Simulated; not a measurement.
All cells below were computed with PBE (plane-wave PAW, no spin polarisation, atoms fixed as given).

**Question.** Which of them gave these results: gap on the mesh 2.19 eV, pressure 1.6 GPa, largest force 0.29 eV/Å, largest positive Bader charge +1.78 e?
A.
BiBrO (420 eV, 7×7×3 mesh on the cell that ran, as a rule the primitive one, fermi-dirac 0.1 eV)
Space group P4/nmm:1 (No. 129). a = 3.947 Å, b = 3.947 Å, c = 8.166 Å, α = 90.00°, β = 90.00°, γ = 90.00°
```
atom  site  symmetry       x       y       z
  Bi    2c       4mm  0.0000  0.5000  0.1530
   O    2a      -4m2  0.0000  0.0000  0.0000
  Br    2c       4mm  0.0000  0.5000  0.6500
```
B.
Au (420 eV, 14×14×14 mesh on the cell that ran, as a rule the primitive one, fermi-dirac 0.0559 eV)
```
Au
1.0
     0.00000    2.06291    2.06291
     2.06291    0.00000    2.06291
     2.06291    2.06291    0.00000
Au
1
Direct
  0.00000 0.00000 0.00000
```
C.
LuSi2Ru2 (420 eV, 9×9×9 mesh on the cell that ran, as a rule the primitive one, fermi-dirac 0.1 eV)
```cif
data_structure
_symmetry_space_group_name_H-M 'I4/mmm'
_symmetry_Int_Tables_number 139
_cell_length_a 3.9880
_cell_length_b 3.9880
_cell_length_c 9.6969
_cell_angle_alpha 90.000
_cell_angle_beta 90.000
_cell_angle_gamma 90.000
_cell_volume 154.22
loop_
_atom_site_label
_atom_site_type_symbol
_atom_site_symmetry_multiplicity
_atom_site_Wyckoff_symbol
_atom_site_fract_x
_atom_site_fract_y
_atom_site_fract_z
_atom_site_occupancy
Si1 Si 4 e 0.50000 0.50000 0.87500 1
Ru1 Ru 4 d 0.50000 0.00000 0.75000 1
Lu1 Lu 2 a 0.00000 0.00000 0.00000 1
```

**Answer.** A. The others gave Au: no gap, 3.4 GPa; LuSi2Ru2: no gap, 11.5 GPa.

Origins: Au, a known structure type with other elements, at an estimated volume; BiBrO, a database entry at a rescaled volume; LuSi2Ru2, a known structure type with other elements, at an estimated volume. Caveats for one or more cells: no spin-orbit coupling, which can shift this gap by tenths of an eV.

Timing: 3 timed runs behind this took 3 s to 1.7 min of wall time each, on one thread (processor not recorded). The program was a development build.
